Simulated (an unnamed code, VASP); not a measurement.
One calculation of CuI, two programs

File INCAR:

```
  PREC = Accurate
  ENCUT = 520
  EDIFF = 1E-7
  ISMEAR = -1
  SIGMA = 0.05
  LREAL = False
  LASPH = True
  NELM = 80
  ALGO = Normal
  ISIF = 2
  LWAVE = False
  LCHARG = False
  GGA = PS
  NBANDS = 26
```

The input KPOINTS:

```
regular mesh
0
Gamma
  7 7 4
```

Contents of POSCAR:

```
CuI
1.0
    4.3945312646      0.0000000000      0.0000000000
   -2.1972656323      3.8057757129      0.0000000000
    0.0000000000      0.0000000000      7.2290549110
I Cu
2 2
Direct
    0.6666666667      0.3333333333      0.8850000000
    0.3333333333      0.6666666667      0.3850000000
    0.6666666667      0.3333333333      0.5000000000
    0.3333333333      0.6666666667      0.0000000000
```

The input input.yaml:

```yaml
crystal:
  lattice:
    - [4.3945312646, 0.0, 0.0]
    - [-2.1972656323, 3.8057757129, 0.0]
    - [0.0, 0.0, 7.229054911]
  atoms:
    - { symbol: I, position: [0.6666666667, 0.3333333333, 0.885] }
    - { symbol: I, position: [0.3333333333, 0.6666666667, 0.385] }
    - { symbol: Cu, position: [0.6666666667, 0.3333333333, 0.5] }
    - { symbol: Cu, position: [0.3333333333, 0.6666666667, 0.0] }
hamiltonian:
  xc: pbesol
  pseudopotentials: { kind: paw }
kpoints:
  mp_grid: { grid: [7, 7, 4] }
scf:
  occupations: { method: fermi_dirac, width: 0.05 }
output:
  forces: true
  stress: true
  eigenvalues: true
```

Change from the starting cell: volume scaled by 1.06.

Alike in both runs: task single point; functional PBEsol; k mesh 7 × 7 × 4; occupations fermi-dirac, width 0.05 eV; no spin polarisation.

|  | VASP | unnamed code |
| --- | --- | --- |
| version | VASP 6.6.1 | unnamed code |
| potentials or method | VASP PAW PBE potentials, release 64 (I, Cu) | unnamed-code PAW |
| plane-wave cutoff (eV) | 520 | 420 |
| valence electrons in the cell | 36 | 72 |

The unnamed code gave:

| Item | Value |
| --- | --- |
| gap on the k mesh at the Fermi level (eV) | 0.86 |
| least direct gap on the mesh (eV) | 0.86 |
| pressure (GPa) | -4.7 |
| largest component of the traceless stress (GPa) | 0.13 |
| rms of the force components (eV/Å) | 0.040 |

Problem. Estimate VASP's values.

Solution. gap on the k mesh at the Fermi level (eV): 0.87; least direct gap on the mesh (eV): 0.87; pressure (GPa): -4.7; largest component of the traceless stress (GPa): 0.14; rms of the force components (eV/Å): 0.041.

Atom by atom the forces differ by 0.001 eV/Å (rms over components). The functional is the same, so the differences come from potentials, cutoffs and numerics. The two sets of potentials don't hold the same shells in valence.

Caveats: spin-orbit coupling is left out, which moves the levels of the heavy elements; the PAW data sets were made with another functional, which shifts forces and pressure a little (VASP); odd divisions of the mesh miss points on the zone boundary, where band edges often lie, so the gap on the mesh can be too wide (unnamed code); the PAW data sets come from PBE, with cores solved anew for the run's functional, which leaves a small shift of forces and pressure (unnamed code).

How long it took:

|  | VASP | unnamed code |
| --- | --- | --- |
| wall time | not given | 10 s |
| run on | 1 core | 1 thread |
| processor | AMD EPYC 9R45 (Zen 5) | Intel Xeon at 2.3 GHz |
| launch command | `mpirun -np 1 vasp_std > vasp.out` | `dft run input.yaml --threads 1 --pin off --max-ram 3584MiB --backend cpu --events-out ev --progress --plain --runs-dir out` |

Each run was timed once on a shared host, so it is rough. A time includes anything else that the run computed. The unnamed code was a development build.
